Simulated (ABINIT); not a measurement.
Crystal: SiO2.

```
Si O
1.0
     4.23317    0.00000    0.00000
     0.00000    4.23317    0.00000
     0.00000    0.00000    2.69349
Si O
2 4
Cartesian
  0.0000 0.0000 0.0000
  2.1166 2.1166 1.3467
  3.4155 0.8177 1.3467
  1.2989 1.2989 0.0000
  0.8177 3.4155 1.3467
  2.9343 2.9343 0.0000
```

The cell comes from a database or a generator and needn't be the stable form of this composition.

Base run:

```yaml
Program: ABINIT 10.8.3 (patched build)
Functional: PBE
Potentials_or_basis: unnamed-code PAW PBE default generated set, frozen core
Cutoff: 381 eV
k_mesh: 4 × 4 × 8
Occupations: fermi-dirac, width 0.05 eV
Spin: no spin polarisation
```

Its results: band gap on the k mesh 5.02 eV, direct; largest force 0.020 eV/Å.

Q: The run is repeated on the same cell with these changes: potentials or basis from unnamed-code PAW PBE default generated set, frozen core to PseudoDojo NC SR PBE v0.4.1 standard; cutoff from 381 eV to 952 eV. What comes out?

A: Band gap on the k mesh 5.08 eV, direct; largest force 0.029 eV/Å.

Caveats: the atomic spheres overlap (some runs).

Time and hardware: of two timed runs behind this (PBE single point; inputs of 6 atoms), the shorter needed 46 s of wall time and the longer 71 s, on one thread of Intel Xeon 6975P-C (Granite Rapids) or Intel Xeon Platinum 8259CL (Skylake/Cascade Lake). Launch command: `abinit run.abi > log 2>&1`. The hosts were shared, so the times are rough.
